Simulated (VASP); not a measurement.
# NiO2 (R-3m) in VASP: reference runs

How does NiO2 come out in PBE? The cell is run as given.

All numbers are computed with VASP 6.6.1; they aren't measurements. Logs are shortened: lines on timing, memory, paths and dates and some standing lists are left out, and cuts for length are marked.

### 1 The structure

Symmetry: R-3m, No. 166, trigonal system. The conventional cell has a = 2.804 Å, b = 2.804 Å, c = 20.923 Å, α = 90.00°, β = 90.00°, γ = 120.00°. Around Ni (site symmetry -3m) lie 6 O at 1.88 Å. O (site symmetry 3m) has 3 Ni at 1.88 Å as nearest neighbours.

The cell comes from a database or a generator and needn't be the stable form of this composition.

### 2 Single point, PBE, collinear spin, ferromagnetic start

The input, INCAR:

```
ALGO     = Normal         # electronic algorithm
EDIFF    = 1E-7           # SCF threshold, eV
ENCUT    = 520            # plane-wave cutoff, eV
GGA      = PE             # functional
ISIF     = 2              # what is computed and relaxed
ISMEAR   = -1             # smearing method
ISPIN    = 2              # spin polarisation
LASPH    = True           # aspherical terms in the spheres
LCHARG   = True           # write CHGCAR
LELF     = True           # ELF
LMAXMIX  = 4              # l up to which the mixer works
LORBIT   = 11             # projections on sites
LREAL    = False          # projectors in reciprocal space
LVHAR    = True         
LWAVE    = False          # write WAVECAR
MAGMOM   = 1 0 0          # initial moments
NBANDS   = 22             # bands
NELM     = 100            # most SCF steps
PREC     = Accurate       # precision mode
SIGMA    = 0.05           # smearing width, eV
```

The input, KPOINTS:

```
k-points
0
Gamma
  11 11 11
```

The input, POSCAR:

```
NiO2
1.0
    1.4021288975      0.8095194964      6.9742947559
   -1.4021288975      0.8095194964      6.9742947559
    0.0000000000     -1.6190389928      6.9742947559
Ni O
1 2
Direct
    0.0000000000      0.0000000000      0.0000000000
    0.3787890000      0.3787890000      0.3787890000
    0.6212110000      0.6212110000      0.6212110000
```

Potentials or basis: VASP PAW PBE potentials, release 64 (Ni, O).

On the command line:

```sh
> cat potpaw_PBE.64/Ni/POTCAR potpaw_PBE.64/O/POTCAR > POTCAR
> mpirun -np 1 vasp_std > vasp.out
```

OUTCAR:

```text
EDIFF = 1E-7
   ENCUT = 520
   GGA = PE
   ISIF = 2
   ISMEAR = -1
   ISPIN = 2
   LASPH = True
   LORBIT = 11
   LREAL = False
   NELM = 100
   PREC = Accurate

 ion  position               nearest neighbor table
   1  0.000  0.000  0.000-   3 1.88   2 1.88   3 1.88   3 1.88   2 1.88   2 1.88
   2  0.379  0.379  0.379-   1 1.88   1 1.88   1 1.88
   3  0.621  0.621  0.621-   1 1.88   1 1.88   1 1.88

  LATTYP: Found a trigonal (rhomboedric) cell.
 ALAT       =     7.1597538088
 COS(alpha) =     0.9232974685

  Lattice vectors:

 A1 = (   1.4021288975,   0.8095194964,   6.9742947559)
 A2 = (  -1.4021288975,   0.8095194964,   6.9742947559)
 A3 = (   0.0000000000,  -1.6190389928,   6.9742947559)

Analysis of symmetry for initial positions (statically):
=====================================================================
 Subroutine PRICEL returns:
 Original cell was already a primitive cell.

 Routine SETGRP: Setting up the symmetry group for a
 trigonal (rhombohedral) supercell.

 Subroutine GETGRP returns: Found 12 space group operations
 (whereof 12 operations were pure point group operations)
 out of a pool of 12 trial point group operations.

The static configuration has the point symmetry D_3d.

Analysis of symmetry for dynamics (positions and initial velocities):
=====================================================================
 Subroutine PRICEL returns:
 Original cell was already a primitive cell.

 Routine SETGRP: Setting up the symmetry group for a
 trigonal (rhombohedral) supercell.

 Subroutine GETGRP returns: Found 12 space group operations
 (whereof 12 operations were pure point group operations)
 out of a pool of 12 trial point group operations.

The dynamic configuration has the point symmetry D_3d.

Analysis of structural, dynamic, and magnetic symmetry:
=====================================================================
 Subroutine PRICEL returns:
 Original cell was already a primitive cell.

 Routine SETGRP: Setting up the symmetry group for a
 trigonal (rhombohedral) supercell.

 Subroutine GETGRP returns: Found 12 space group operations
 (whereof 12 operations were pure point group operations)
 out of a pool of 12 trial point group operations.

The overall configuration has the point symmetry D_3d.

 Subroutine INISYM returns: Found 12 space group operations
 (whereof 12 operations are pure point group operations),
 and found     1 'primitive' translations

----------------------------------------------------------------------------------------

                                     Primitive cell

  volume of cell :      47.4971

  direct lattice vectors                    reciprocal lattice vectors
     1.402128897  0.809519496  6.974294756     0.356600596  0.205883450  0.047794558
    -1.402128897  0.809519496  6.974294756    -0.356600596  0.205883450  0.047794558
     0.000000000 -1.619038993  6.974294756     0.000000000 -0.411766900  0.047794558

  length of vectors
     7.159753809  7.159753809  7.159753809     0.414531422  0.414531422  0.414531422

  position of ions in fractional coordinates (direct lattice)
     0.000000000  0.000000000  0.000000000
     0.378789000  0.378789000  0.378789000
     0.621211000  0.621211000  0.621211000

  ion indices of the primitive-cell ions
   primitive index   ion index
                 1           1
                 2           2
                 3           3

----------------------------------------------------------------------------------------

 KPOINTS: k-points

Automatic generation of k-mesh.
 Grid dimensions read from file:
 generate k-points for:   11   11   11

 Generating k-lattice:

  Cartesian coordinates                     Fractional coordinates (reciprocal lattice)
     0.032418236  0.018716677  0.004344960     0.090909091  0.000000000 -0.000000000
    -0.032418236  0.018716677  0.004344960     0.000000000  0.090909091 -0.000000000
     0.000000000 -0.037433355  0.004344960    -0.000000000 -0.000000000  0.090909091

  Length of vectors
     0.037684675  0.037684675  0.037684675

  Shift w.r.t. Gamma in fractional coordinates (k-lattice)
     0.000000000  0.000000000  0.000000000

 Subroutine IBZKPT returns following result:
 ===========================================

 Found    146 irreducible k-points:

 Following reciprocal coordinates:
            Coordinates               Weight
  0.000000  0.000000  0.000000      1.000000
  0.090909 -0.000000 -0.000000      6.000000
  0.181818 -0.000000 -0.000000      6.000000
  0.272727 -0.000000 -0.000000      6.000000
  0.363636 -0.000000 -0.000000      6.000000
  0.454545  0.000000 -0.000000      6.000000
[... 16 lines left out ...]
 -0.272727  0.181818  0.000000     12.000000
 -0.181818  0.181818  0.000000      6.000000
 [... further k-points ...]
   k-points           NKPTS =    146   k-points in BZ     NKDIM =    146   number of bands    NBANDS=     22
   number of dos      NEDOS =    301   number of ions     NIONS =      3
   total plane-waves  NPLWV = 157464
   dimension x,y,z NGX =    54 NGY =   54 NGZ =   54
   dimension x,y,z NGXF=   108 NGYF=  108 NGZF=  108
   ions per type =               1   2
   NGX,Y,Z   is equivalent  to a cutoff of  12.54, 12.54, 12.54 a.u.
   NGXF,Y,Z  is equivalent  to a cutoff of  25.08, 25.08, 25.08 a.u.
 SYSTEM =  unknown system
   PREC   = accura    normal or accurate (medium, high low for compatibility)
   ISTART =      0    job   : 0-new  1-cont  2-samecut
   ICHARG =      2    charge: 1-file 2-atom 10-const
   ISPIN  =      2    spin polarized calculation?
   LNONCOLLINEAR =      F non collinear calculations
   LSORBIT =      F    spin-orbit coupling
   LASPH  =      T    aspherical Exc in radial PAW
   ENCUT  =  520.0 eV  38.22 Ry    6.18 a.u.  13.31 13.31 13.31*2*pi/ulx,y,z
   NELM   =    100;   NELMIN=  2; NELMDL= -5     # of ELM steps
   EDIFF  = 0.1E-06   stopping-criterion for ELM
   LREAL  =      F    real-space projection
   EDIFFG = 0.1E-05   stopping-criterion for IOM
   NSW    =      0    number of steps for IOM
   IBRION =     -1    ionic relax: 0-MD 1-quasi-New 2-CG
   NFREE  =      0    steps in history (QN), initial steepest desc. (CG)
   ISIF   =      2    stress and relaxation
   ISYM   =      2    0-nonsym 1-usesym 2-fastsym
   POTIM  = 0.5000    time-step for ionic-motion
   TEBEG  =    0.0;   TEEND  =   0.0 temperature during run
   PSTRESS=    0.0 pullay stress
   NELECT =      22.0000    total number of electrons
   NUPDOWN=      -1.0000    fix difference up-down
   EMIN   =  10.00;   EMAX   =-10.00  energy-range for DOS
   EFERMI =   0.00;   METHOD = LEGACY
   ISMEAR =    -1;   SIGMA  =   0.05  broadening in eV -4-tet -1-fermi 0-gaus
   EFERMI_NEDOS =   21; number of points for ismear=-14 and -15
   IALGO  =     38    algorithm
   IMIX   =      4    mixing-type and parameters
     AMIX     =   0.40;   BMIX     =  1.00
     AMIX_MAG =   1.60;   BMIX_MAG =  1.00
  volume/ion in A,a.u.               =      15.83       106.84
  Fermi-wavevector in a.u.,A,eV,Ry     =   1.266660  2.393641 21.829569  1.604428
  Thomas-Fermi vector in A             =   2.399849
   LORBIT       =     11    0 simple, 1 ext, 2 COOP (PROOUT), +10 PAW based schemes
   GGA     = PE    functional components
   LHFCALC =     F    Hartree Fock is set to
   AEXX    =    0.0000 exact exchange contribution
   IVDW    =     0    specifies the selected vdW correction
   LEPSILON=     F    determine dielectric tensor
   LRPA    =     F    only Hartree local field effects (RPA)
 spin polarized calculation
  energy-cutoff  :      520.00
  volume of cell :       47.50
 maximum number of plane-waves:      1296
 NGX is ok and might be reduce to    54
   NGX = 27   NGY = 27   NGZ = 27

 number of electron      22.0000007 magnetization       0.0021136

 number of electron      22.0000007 magnetization      -0.0000185

 Free energy of the ion-electron system (eV)
  ---------------------------------------------------
  ext. energy  EPLUGINS =         0.00000000
  ---------------------------------------------------
  free energy    TOTEN  =       -17.46756614 eV

  energy without entropy =      -17.46756561  energy(sigma->0) =      -17.46756588

 E-fermi :  -0.4920     XC(G=0):  -7.9491

 val. band max:       -1.1579743129   @ k =  -0.4545   0.4545   0.3636
 cond. band min:       0.1394155281   @ k =   0.3636   0.3636   0.0909
 fundamental gap:      1.2973898410
 Fermi energy:        -0.4919500762

 spin component 1

 k-point     1 :       0.0000    0.0000    0.0000
  band No.  band energies     occupation
      1     -20.3978      1.00000
      2     -18.1526      1.00000
      3      -6.3265      1.00000
      4      -6.3265      1.00000
      5      -6.2990      1.00000
      6      -3.0882      1.00000
[... 14 lines left out ...]
     21      23.1084      0.00000
     22      23.1084      0.00000
[... 552 lines left out ...]
  band No.  band energies     occupation
      1     -19.3423      1.00000
      2     -18.2106      1.00000
      3      -6.4965      1.00000
      4      -6.1007      1.00000
      5      -5.4646      1.00000
      6      -4.7487      1.00000
[... 14 lines left out ...]
     21      19.3485      0.00000
     22      20.2576      0.00000

 [... further k-points ...]

 spin component 2

 k-point     1 :       0.0000    0.0000    0.0000
  band No.  band energies     occupation
      1     -20.3978      1.00000
      2     -18.1526      1.00000
      3      -6.3265      1.00000
      4      -6.3265      1.00000
      5      -6.2990      1.00000
      6      -3.0881      1.00000
[... 14 lines left out ...]
     21      23.1084      0.00000
     22      23.1084      0.00000
[... 552 lines left out ...]
  band No.  band energies     occupation
      1     -19.3423      1.00000
      2     -18.2107      1.00000
      3      -6.4965      1.00000
      4      -6.1007      1.00000
      5      -5.4646      1.00000
      6      -4.7487      1.00000
[... 14 lines left out ...]
     21      19.3485      0.00000
     22      20.2575      0.00000

 [... further k-points ...]

------------------------ aborting loop because EDIFF is reached ----------------------------------------

  FORCE on cell =-STRESS in cart. coord.  units (eV):
  Direction    XX          YY          ZZ          XY          YZ          ZX
  --------------------------------------------------------------------------------------
  -------------------------------------------------------------------------------------
  Total        0.5729740      0.5729740      0.0148595      0.0000000      0.0000000      0.0000000
  in kB       19.3276336     19.3276336      0.5012426      0.0000000      0.0000000      0.0000000
  external PRESSURE =      13.0521699 kB  Pullay stress =       0.0000000 kB

 VOLUME and BASIS-vectors are now :
 -----------------------------------------------------------------------------
  energy-cutoff  :      520.00
  volume of cell :       47.50
      direct lattice vectors                 reciprocal lattice vectors
     1.402128897  0.809519496  6.974294756     0.356600596  0.205883450  0.047794558
    -1.402128897  0.809519496  6.974294756    -0.356600596  0.205883450  0.047794558
     0.000000000 -1.619038993  6.974294756     0.000000000 -0.411766900  0.047794558

 POSITION                                       TOTAL-FORCE (eV/Angst)
 -----------------------------------------------------------------------------------
      0.00000      0.00000      0.00000         0.000000      0.000000     -0.000000
      0.00000      0.00000      7.92536         0.000000      0.000000      0.041134
      0.00000      0.00000     12.99753         0.000000      0.000000     -0.041134
 -----------------------------------------------------------------------------------
    total drift:                                0.000000     -0.000000      0.000000

  FREE ENERGIE OF THE ION-ELECTRON SYSTEM (eV)
  ---------------------------------------------------
  free  energy   TOTEN  =       -17.4675661404 eV

  energy  without entropy=      -17.4675656107  energy(sigma->0) =      -17.46756588

 total charge

# of ion       s       p       d       tot
------------------------------------------
    1        0.502   0.794   8.199   9.494
    2        1.593   3.321   0.000   4.914
    3        1.593   3.321   0.000   4.914
--------------------------------------------------
tot          3.688   7.435   8.199  19.322

 magnetization (x)

# of ion       s       p       d       tot
------------------------------------------
    1       -0.000  -0.000  -0.000  -0.000
    2       -0.000   0.000   0.000   0.000
    3       -0.000   0.000   0.000   0.000
--------------------------------------------------
tot         -0.000   0.000  -0.000  -0.000
```

Run time: 13 min. Hardware: 1 thread of Intel Xeon 6975P-C (Granite Rapids), shared host; peak memory 0.63 GiB.

Results:

| Item | Value |
| --- | --- |
| Free energy | -17.4676 eV |
| Pressure | 1.3 GPa |
| Largest force | 0.041 eV/Å |
| Band gap on the k mesh | 1.30 eV, indirect (least direct gap 1.56 eV) |
| Net moment | 0.00 μB per cell |
| Valence electrons inside the program's atomic spheres | Ni 9.49; O 4.91 |

Forces on the atoms (eV/Å):
```
Ni   0.000  0.000  0.000
O    0.000  0.000  0.041
O    0.000  0.000 -0.041
```

Stress tensor (GPa, compression positive):
```
1.93 0.00 0.00
0.00 1.93 0.00
0.00 0.00 0.05
```

Caveat: an odd mesh through Γ misses points on the zone boundary, where band edges often lie. PBE gaps usually lie below the measured ones, often by a third to a half.
